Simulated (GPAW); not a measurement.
The system is TiMo.

```xyz
2
Lattice="1.5936 -2.3604 0.0000 1.5936 2.3604 0.0000 0.0000 0.0000 4.2507" Properties=species:S:1:pos:R:3 pbc="T T T"
Mo    0.0000    0.0000    0.0000
Ti    1.5936    0.0000    2.1254
```

The cell comes from a database or a generator and needn't be the stable form of this composition.

Program: GPAW 26.7.0. Alike in all runs: no spin polarisation; cell as given; cutoff (eV) 600; smearing fermi-dirac 0.05 eV.

Question: Order these runs on this cell by their pressure, lowest first.
A. level LDA; potentials or basis the program's PAW data sets (release 1.2.1) made for this functional, pw; k mesh 8 × 8 × 5; band path GXSRAZGYX1A1TY,ZT; band points 60
B. level PBEsol; potentials or basis PAW data sets generated in the run's folder for this functional, pw; k mesh 8 × 8 × 5; band path GXSRAZGYX1A1TY,ZT; band points 60
C. level r2SCAN; potentials or basis GPAW PAW data sets (gpaw-data 1.2.1), pw; k mesh 10 × 10 × 6
D. level BLYP; potentials or basis PAW data sets generated in the run's folder for this functional, pw; k mesh 10 × 10 × 6; eigensolver davidson

Answer: A (-12.0 GPa), B (-7.0 GPa), C (-1.5 GPa), D (5.0 GPa).

Caveats: the PAW data sets were made with another functional, which shifts forces and pressure a little (some runs).

Not every run made on this cell is shown here.

Wall time of the runs with 2 atoms in the input: BLYP single point, 32 s; LDA band structure, 44 s; PBEsol band structure, 45 s; r2SCAN single point, 1.9 min. They ran on one thread of Intel Xeon 6975P-C (Granite Rapids) or Intel Xeon Platinum 8488C (Sapphire Rapids). Each time covers all that its run computed. The hosts were shared with other jobs.
